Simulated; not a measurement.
A run of the program:

File input.yaml:

```yaml
crystal:
  lattice:
    - [-2.063, 2.063, 7.173]
    - [2.063, -2.063, 7.173]
    - [2.063, 2.063, -7.173]
  atoms:
    - { symbol: Th, position: [0.75, 0.25, 0.5] }
    - { symbol: Th, position: [0.0, 0.0, 0.0] }
    - { symbol: Si, position: [0.5835, 0.5835, 0.0] }
    - { symbol: Si, position: [0.3335, 0.8335, 0.5] }
    - { symbol: Si, position: [0.1665, 0.6665, 0.5] }
    - { symbol: Si, position: [0.4165, 0.4165, 0.0] }
hamiltonian:
  xc: lda
  pseudopotentials: { kind: paw, level: accurate }
  hubbard: { sites: [{ species: Th, l: f, u_eff: 4.0 }], double_counting: fll }
kpoints:
  mp_grid: { grid: [6, 6, 6] }
scf:
  occupations: { method: gaussian, width: 0.025 }
  algorithm: direct_min
  eigensolver: { kind: davidson }
phonons:
  method: fd
  amplitude: 0.01
  supercell: [1, 1, 1]
```

Potentials or basis: built-in PAW earlier set.

Run with:

```console
$ dft run input.yaml --threads 2 --pin off --max-ram 5120MiB --backend cpu --events-out ev --progress --plain --runs-dir out
```

Hardware: 2 threads of Arm Neoverse V1, with other jobs on the host.

Problem. Estimate the wall time of this run.

Solution. It took 11 min on 2 threads of Arm Neoverse V1 (shared host), peak memory 1.3 GiB. Counts: scf iterations 77, plane waves 2363, k points 30, bands 26.
